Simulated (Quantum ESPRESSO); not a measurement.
# Pb (Fm-3m) in Quantum ESPRESSO: a series of runs, part 2 of 2

Quantum ESPRESSO 7.5.

### Step 4. Single point, PW86PBE, 29.11 Å³/atom

Input file pw.in:

```
&CONTROL
  calculation = 'scf'
  prefix = 'pwscf'
  outdir = './tmp'
  pseudo_dir = './pseudo'
  tprnfor = .true.
  tstress = .true.
  disk_io = 'nowf'
/
&SYSTEM
  ibrav = 0
  nat = 1
  ntyp = 1
  ecutwfc = 56
  nbnd = 13
  input_dft = 'pw86pbe'
  occupations = 'smearing'
  smearing = 'fd'
  degauss = 0.00367493
/
&ELECTRONS
  conv_thr = 2d-10
  electron_maxstep = 120
  mixing_beta = 0.5
/
ATOMIC_SPECIES
Pb   207.2000 Pb.upf
CELL_PARAMETERS angstrom
   0.0000000000    2.4415696833    2.4415696833
   2.4415696833    0.0000000000    2.4415696833
   2.4415696833    2.4415696833    0.0000000000
ATOMIC_POSITIONS crystal
Pb     0.0000000000    0.0000000000    0.0000000000
K_POINTS automatic
9 9 9 0 0 0
```

Launch:

```
> OMP_NUM_THREADS=1 pw.x -in pw.in > pw.out
```

The run converged. Its results:

```yaml
Free_energy: -1916.4588 eV
Pressure: 7.6 GPa
Band_gap_on_the_k_mesh: none (metal or under the smearing width)
```

Caveat: the potentials were made for another functional, which shifts forces and pressure.

### Step 5. Single point, PW86PBE, 29.72 Å³/atom

pw.in, as its differences from that of step 4:

```diff
@@ -28,5 +28,5 @@
 CELL_PARAMETERS angstrom
-   0.0000000000    2.4415696833    2.4415696833
-   2.4415696833    0.0000000000    2.4415696833
-   2.4415696833    2.4415696833    0.0000000000
+   0.0000000000    2.4584086270    2.4584086270
+   2.4584086270    0.0000000000    2.4584086270
+   2.4584086270    2.4584086270    0.0000000000
 ATOMIC_POSITIONS crystal
```

Launch:

```
> OMP_NUM_THREADS=1 pw.x -in pw.in > pw.out
```

It converged, with:

```
Free energy            : -1916.4852 eV
Pressure               : 6.2 GPa
Band gap on the k mesh : none (metal or under the smearing width)
```

Caveat: the potentials were made for another functional, which shifts forces and pressure.

### Step 6. Single point, PW86PBE, 30.32 Å³/atom

pw.in, as its differences from that of step 5:

```diff
@@ -28,5 +28,5 @@
 CELL_PARAMETERS angstrom
-   0.0000000000    2.4584086270    2.4584086270
-   2.4584086270    0.0000000000    2.4584086270
-   2.4584086270    2.4584086270    0.0000000000
+   0.0000000000    2.4750200000    2.4750200000
+   2.4750200000    0.0000000000    2.4750200000
+   2.4750200000    2.4750200000    0.0000000000
 ATOMIC_POSITIONS crystal
```

Potentials or basis: PseudoDojo 0.4.1 SR PBE standard.

Launch:

```
> OMP_NUM_THREADS=1 pw.x -in pw.in > pw.out
```

The run converged. Its results:

| Property | Result |
| --- | --- |
| Free energy | -1916.5066 eV |
| Pressure | 5.0 GPa |
| Band gap on the k mesh | none (metal or under the smearing width) |

Caveat: the potentials were made for another functional, which shifts forces and pressure.

### Step 7. Single point, PW86PBE, 30.93 Å³/atom

pw.in, as its differences from that of step 6:

```diff
@@ -28,5 +28,5 @@
 CELL_PARAMETERS angstrom
-   0.0000000000    2.4750200000    2.4750200000
-   2.4750200000    0.0000000000    2.4750200000
-   2.4750200000    2.4750200000    0.0000000000
+   0.0000000000    2.4914113386    2.4914113386
+   2.4914113386    0.0000000000    2.4914113386
+   2.4914113386    2.4914113386    0.0000000000
 ATOMIC_POSITIONS crystal
```

Launch:

```
> OMP_NUM_THREADS=1 pw.x -in pw.in > pw.out
```

It converged, with:

* Free energy: -1916.5237 eV
* Pressure: 3.9 GPa
* Band gap on the k mesh: none (metal or under the smearing width)

Caveat: the potentials were made for another functional, which shifts forces and pressure.

### Step 8. Single point, PW86PBE, 31.54 Å³/atom

pw.in, as its differences from that of step 7:

```diff
@@ -28,5 +28,5 @@
 CELL_PARAMETERS angstrom
-   0.0000000000    2.4914113386    2.4914113386
-   2.4914113386    0.0000000000    2.4914113386
-   2.4914113386    2.4914113386    0.0000000000
+   0.0000000000    2.5075897876    2.5075897876
+   2.5075897876    0.0000000000    2.5075897876
+   2.5075897876    2.5075897876    0.0000000000
 ATOMIC_POSITIONS crystal
```

Launch:

```
> OMP_NUM_THREADS=1 pw.x -in pw.in > pw.out
```

It converged, with:

| Quantity | Value |
| --- | --- |
| Free energy | -1916.5368 eV |
| Pressure | 2.9 GPa |
| Band gap on the k mesh | none (metal or under the smearing width) |

Caveat: the potentials were made for another functional, which shifts forces and pressure.

### Step 9. Single point, PW86PBE, 32.14 Å³/atom

pw.in, as its differences from that of step 8:

```diff
@@ -28,5 +28,5 @@
 CELL_PARAMETERS angstrom
-   0.0000000000    2.5075897876    2.5075897876
-   2.5075897876    0.0000000000    2.5075897876
-   2.5075897876    2.5075897876    0.0000000000
+   0.0000000000    2.5235621278    2.5235621278
+   2.5235621278    0.0000000000    2.5235621278
+   2.5235621278    2.5235621278    0.0000000000
 ATOMIC_POSITIONS crystal
```

Potentials or basis: PseudoDojo 0.4.1 SR PBE standard.

Launch:

```
> OMP_NUM_THREADS=1 pw.x -in pw.in > pw.out
```

Results (log left out):

| Item | Value |
| --- | --- |
| Free energy | -1916.5464 eV |
| Pressure | 2.1 GPa |
| Band gap on the k mesh | none (metal or under the smearing width) |

Caveat: the potentials were made for another functional, which shifts forces and pressure.

### Step 10. Equation of state, PW86PBE

No new run: the results of the series are fitted here.

What came out:

```yaml
Equilibrium_volume: "33.96 Å³/atom (rough: see the caveat)"
Bulk_modulus: 33 GPa (rough)
```

Energy against volume, from the lowest point:
| volume (Å³/atom) | energy (meV/atom) |
| --- | --- |
| 28.503 | 119.58 |
| 29.110 | 87.63 |
| 29.716 | 61.23 |
| 30.323 | 39.78 |
| 30.929 | 22.72 |
| 31.535 | 9.61 |
| 32.142 | 0.00 |

Caveat: the potentials were made for another functional, which shifts forces and pressure; the minimum lies near or beyond the end of the volumes run. Spin-orbit coupling is left out, which matters for the levels of Pb.
